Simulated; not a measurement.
**AgI — I-127 nuclear quadrupole resonance**

Cell: a Materials Project structure (computed, not necessarily an observed phase).

```
CELL_PARAMETERS angstrom
4.47139 0.00000 0.00000
0.00000 4.47139 0.00000
0.00000 0.00000 6.64540
ATOMIC_POSITIONS crystal
Ag 0.00000 0.00000 0.00000
Ag 0.50000 0.50000 0.00000
I 0.00000 0.50000 0.72082
I 0.50000 0.00000 0.27918
```

Sites (sets of like atoms) are named by element and the number of their first atom in this list.

All values are calculated (DFT, PBE, plane waves and PAW, scalar-relativistic, 420 eV cutoff, Γ-centred 6×6×4 k-points, Fermi–Dirac smearing 0.02 eV), not measured.

I-127: I = 5/2, Q = -688.2 mb (year-2017 value). Static lattice, zero field.

(1) The simulated lines lie at 39.6, 79.2 MHz. What are |C_Q|, η and |V_zz| at I?

Results:

(1) For I = 5/2 and η = 0 the lines are 3|C_Q|/20 and twice that; η pulls their ratio below 2. Here |C_Q| = 264 MHz, η = 0.00 and |V_zz| = 15.86 × 10²¹ V/m². The calculation gives V_zz positive; the lines don't show the sign. The site has 4 Ag at 2.91 Å.

An axis of threefold or higher order runs through I, so V_zz lies along it and η is zero.

Without spin–orbit coupling the gradients at and beside I can be off by some per cent, at some sites by more.

The run behind this (4 atoms in its input) took 15 s (wall time) on one thread of Arm Neoverse V1. The command was `dft run input.yaml --threads 1 --pin off --max-ram 3072MiB --backend cpu --events-out ev --progress --plain --runs-dir out`. The host was shared, so the time is rough. The program was a development build.
